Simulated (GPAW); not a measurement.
## BeCo in GPAW: convergence with plane-wave cutoff (eV)

Input of the first run (plane-wave cutoff (eV) 300); the others differ in this setting and in those tied to it:

Contents of run.py:

```python
from ase import Atoms
from ase.dft.bandgap import bandgap
from ase.io import write
from ase.units import GPa
from gpaw import GPAW, PW

atoms = Atoms(['Co', 'Be'],
              cell=[[2.606, 0.0, 0.0],
                    [0.0, 2.606, 0.0],
                    [0.0, 0.0, 2.606]],
              scaled_positions=[[0.5, 0.5, 0.5],
                                [0.0, 0.0, 0.0]],
              pbc=True)
atoms.set_initial_magnetic_moments([2.0, 0.0])

calc = GPAW(mode=PW(300),
            xc='MGGA_X_R2SCAN+MGGA_C_R2SCAN',
            kpts={'size': (10, 10, 10), 'gamma': True},
            occupations={'name': 'fermi-dirac', 'width': 0.05},
            nbands=15,
            convergence={'density': 1e-05, 'energy': 1e-05},
            maxiter=100,
            txt='gpaw.txt')
atoms.calc = calc
energy = atoms.get_potential_energy()
forces = atoms.get_forces()
stress = atoms.get_stress()
calc.write('gs.gpw')
write('result.traj', atoms)
print(f'Energy: {energy:.6f} eV')
print('Forces (eV/A):')
print(forces.round(4))
print('Stress (GPa):', (stress / GPa).round(3))
print('Moments:', calc.get_magnetic_moments().round(3))
print('Fermi level:', round(calc.get_fermi_level(), 4), 'eV')
print(f'Gap: {bandgap(calc)[0]:.4f} eV, direct: {bandgap(calc, direct=True)[0]:.4f} eV')
```

Potentials or basis: GPAW PAW data sets (gpaw-data 1.2.1), pw.

Run with:

```bash
$ OMP_NUM_THREADS=1 python run.py
```

Hardware: 1 thread of Arm Neoverse V1, on a shared host.

Problem. The values tried are 300, 350, 400, 500, 600, 700, 800, 1000, 1200, loosest first. From which on does the energy stay within 1 meV/atom of the tightest run that finished?

Solution. From 1000 on.

```tsv
plane-wave cutoff (eV)	energy less the tightest run, at zero smearing (meV/atom)	pressure (GPa)	largest site moment (μB)	SCF cycles	CPU time (s)	peak memory (GiB)
300	220.22	-6.69	0.65	15	41	0.2
350	211.02	-6.10	0.65	14	39	0.2
400	168.02	-10.50	0.64	15	53	0.21
500	51.82	-9.85	0.65	14	54	0.21
600	10.00	-5.75	0.66	14	60	0.22
700	6.13	-4.98	0.66	14	63	0.23
800	4.56	-5.13	0.66	14	130	0.24
1000	0.82	-5.00	0.66	14	110	0.26
1200	0.00	-4.87	0.66	14	210	0.28
```

Against the tightest run, the largest site moment stays within 0.02 μB from 300 on. Not settled before the last step: the pressure (to 0.1 GPa). The tightest run that finished is the yardstick and may itself not be fully converged.

Caveat, for the tightest run too: the PAW data sets were made with another functional, which shifts forces and pressure a little.
